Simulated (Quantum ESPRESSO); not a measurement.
Runs of Quantum ESPRESSO 7.5 on MgO. The structure is cubic, space group Fm-3m (No. 225). The conventional cell has a = 4.194 Å, b = 4.194 Å, c = 4.194 Å, α = 90.00°, β = 90.00°, γ = 90.00°. Around Mg (site symmetry m-3m) lie 6 O at 2.10 Å. O (site symmetry m-3m) has 6 Mg at 2.10 Å as nearest neighbours. The cell is a database's computed one.

| share of exact exchange | gap on the mesh (eV) |
| --- | --- |
| 0.5 | 9.89 |
| 0.25 | (b) |
| 0.35 | 8.35 |
| 0.15 | 6.34 |
| 0.05 | (a) |
| 0.1 | 5.85 |

Alike in all rows: task single point; level PBE0; potentials or basis SG15 PBE 1.2; no spin polarisation; cell as given; k mesh 4 × 4 × 4; cutoff (eV) 1197; smearing fixed; the mesh is coarse, so values aren't converged.

Fill in the values left out.

(a) 5.37; (b) 7.34.

Caveats: all runs use coarse meshes.

Runs at the PBE level aren't shown here.

Run times: 6 timed runs behind this (PBE0 single point; inputs of 2 atoms) took 45 to 89 s of wall time each (median 74 s), on 2 MPI ranks of Arm Neoverse V1. Launch command: `OMP_NUM_THREADS=1 mpirun -n 2 pw.x -nk 2 -in pw.in > pw.out`. The hosts were shared, so the times are rough.
